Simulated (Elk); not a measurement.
# FeSi2: computed DOS

Space group P4/mmm (No. 123). a = 2.684 Å, b = 2.684 Å, c = 5.128 Å, α = 90.00°, β = 90.00°, γ = 90.00°
```
atom  site  symmetry       x       y       z
  Fe    1a     4/mmm  0.0000  0.0000  0.0000
  Si    2h       4mm  0.5000  0.5000  0.2700
```

The runs use the primitive cell with vectors (2.684, 0.000, 0.000), (0.000, 2.684, 0.000), (0.000, 0.000, 5.128) Å, to which the k mesh refers.

The cell comes from COD entry 9016134, which wasn't checked; take it as a given geometry. It differs from other determinations.

The calculation used DFT, PBE, all-electron APW+lo, Dirac cores, scalar-relativistic bands in Elk 11.2.3 with local patches.

Settings: a Γ-centred 11×11×6 k mesh, Fermi–Dirac smearing of 0.0544 eV, R·Kmax = 8 on the mean sphere radius, lmax = 10, spin-polarised from start moments Fe1 up (the moments died away, and the run ended non-magnetic); local orbitals for empty d or f shells were added to the species files; no run of a second program bears this one out, and levels, gaps and moments can depend on Elk's basis and start.

States per eV and cell, averaged over 0.4 eV, from -9.8 to 5.9 eV, with energies (bin centres) from the Fermi level; empty bins are left out. The partial columns, the largest 4 alone, are parts inside the muffin-tin spheres by angular momentum, or the part between the spheres (interstitial), summed over atoms of an element.

```tsv
E (eV)	total	Fe d	interstitial	Si p	Si s
-9.7	0.81	0.03	0.41	0.04	0.26
-9.3	0.79	0.04	0.40	0.04	0.25
-8.9	0.77	0.05	0.38	0.05	0.24
-8.5	0.77	0.07	0.36	0.05	0.23
-8.1	0.74	0.10	0.34	0.05	0.21
-7.7	0.68	0.10	0.32	0.06	0.17
-7.4	0.63	0.09	0.31	0.08	0.12
-7.0	0.69	0.10	0.34	0.10	0.10
-6.6	0.73	0.11	0.37	0.12	0.08
-6.2	0.83	0.13	0.42	0.15	0.06
-5.8	0.99	0.16	0.50	0.19	0.05
-5.4	1.24	0.26	0.61	0.25	0.04
-5.0	1.44	0.34	0.68	0.29	0.03
-4.7	1.97	0.54	0.88	0.38	0.04
-4.3	2.00	0.65	0.83	0.35	0.04
-3.9	2.12	0.85	0.79	0.32	0.04
-3.5	2.12	0.94	0.74	0.30	0.03
-3.1	1.60	0.65	0.56	0.26	0.05
-2.7	2.27	1.13	0.68	0.28	0.05
-2.3	2.74	1.64	0.69	0.25	0.03
-2.0	3.33	2.36	0.65	0.17	0.01
-1.6	2.61	2.01	0.41	0.09	0.01
-1.2	2.47	1.90	0.39	0.10	0.01
-0.8	1.68	1.09	0.38	0.10	0.02
-0.4	0.66	0.39	0.18	0.04	0.01
0.0	0.98	0.71	0.18	0.05	0.01
0.4	2.02	1.44	0.35	0.14	0.03
0.7	1.27	0.78	0.27	0.12	0.05
1.1	0.61	0.26	0.20	0.09	0.03
1.5	1.05	0.41	0.31	0.11	0.16
1.9	1.66	0.62	0.53	0.17	0.22
2.3	1.76	0.56	0.63	0.22	0.19
2.7	1.60	0.46	0.59	0.21	0.16
3.1	1.55	0.41	0.61	0.21	0.12
3.4	1.62	0.38	0.67	0.24	0.10
3.8	1.79	0.38	0.76	0.29	0.11
4.2	1.63	0.32	0.68	0.29	0.10
4.6	1.40	0.23	0.59	0.27	0.10
5.0	1.35	0.19	0.59	0.27	0.08
5.4	1.42	0.19	0.63	0.29	0.08
5.8	1.52	0.19	0.68	0.33	0.07
```

(1) Which of the resolved shells contributes most within 0.3 eV of the Fermi level?

(2) Where is the centre of the filled Fe d states between -15 eV and the top of the filled states?

Answers

(1) Fe d, with 73 % of all states there; Si p follows with 6 %.

(2) -2.66 eV from the Fermi level.

Cost: the Elk run behind this (3 atoms in its input) took 13 min (wall time) on one thread of Intel Xeon Platinum 8488C (Sapphire Rapids). Command: `OMP_NUM_THREADS=1 elk`. The host was shared with other jobs.
